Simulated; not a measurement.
Crystal: NbRh.

```
Rh Nb
1.0
     2.84200    0.00000    0.00000
     0.00000    2.84200    0.00000
     0.00000    0.00000    3.80900
Rh Nb
1 1
Cartesian
  1.4210 1.4210 1.9045
  0.0000 0.0000 0.0000
```

Base run:

```yaml
Program: an electronic-structure code
Functional: PBEsol
Potentials_or_basis: built-in PAW
Cutoff: "420 eV (not typed: the program's choice for these potentials)"
k_mesh: 9 × 9 × 7
Occupations: fermi-dirac, width 0.05 eV
Spin: no spin polarisation
```

Its results: band gap on the k mesh none (metal or under the smearing width); pressure -1.0 GPa.

Task: The run is repeated on the same cell with these changes: functional from PBEsol to revPBE. What comes out?

Result: Band gap on the k mesh none (metal or under the smearing width); pressure 9.9 GPa.

revPBE binds less tightly than PBEsol, so the same cell stands under more pressure.

Caveats: the PAW data sets come from PBE, with cores solved anew for the run's functional, which leaves a small shift of forces and pressure.

Wall time of the runs with 2 atoms in the input: PBEsol band structure, 2.1 s; revPBE band structure, 2.4 s. They ran on 2 threads of Arm Neoverse V1. The times give a sense of scale, and aren't a controlled comparison. The hosts were shared with other jobs. The program was a development build.
